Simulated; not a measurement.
Convergence test, NbAs$_{2}$

Level of theory: DFT r2SCAN, scalar-relativistic, plane waves, PAW.

```cif
data_structure
_symmetry_space_group_name_H-M 'P 1'
_symmetry_Int_Tables_number 1
_cell_length_a 4.9187
_cell_length_b 4.9527
_cell_length_c 7.6988
_cell_angle_alpha 116.591
_cell_angle_beta 116.989
_cell_angle_gamma 40.595
_cell_volume 107.02
loop_
_atom_site_label
_atom_site_type_symbol
_atom_site_fract_x
_atom_site_fract_y
_atom_site_fract_z
_atom_site_occupancy
Nb1 Nb 0.82867 0.83082 0.30066 1
Nb2 Nb 0.15412 0.11459 0.67106 1
As1 As 0.07794 0.22207 0.03517 1
As2 As 0.82057 0.89548 0.96386 1
As3 As 0.58325 0.57091 0.36769 1
As4 As 0.42535 0.38182 0.63751 1
```

```json
{"plane-wave cutoff": "500 eV", "occupation rule": "Gaussian smearing, 0.1 eV", "spin treatment": "unpolarised"}
```

The atoms are held and the k-point mesh is swept. Energies are extrapolated to zero smearing and count from the reference run, 10×10×4. The cell was strained and its atoms displaced at random, so that forces don't vanish. The meshes are Γ-centred. Pressure is positive in compression.

Times are rough; the reference took 2.3 min on 1 thread of Intel(R) Xeon(R) Platinum 8375C CPU @ 2.90GHz (Ice Lake), with other jobs on the host, peak memory 1.4 GiB.

(1) One run gave ΔE = 1.63 meV/atom and P = 3.65 GPa. Which k-point mesh did it use, of 1×1×1, 2×2×1, 4×4×2, 6×6×4?

Results:

(1) 4×4×2. All runs:

```csv
mesh,ΔE (meV/atom),P (GPa),largest change of a force component (eV/Å),irreducible points,wall time (s)
1×1×1,923,9.97,2.989,1,9.6
2×2×1,13.1,2.31,1.101,4,11
4×4×2,1.63,3.65,0.179,20,22
6×6×4,0.42,3.58,0.019,76,60
10×10×4,0.00,3.57,0.000,204,140
```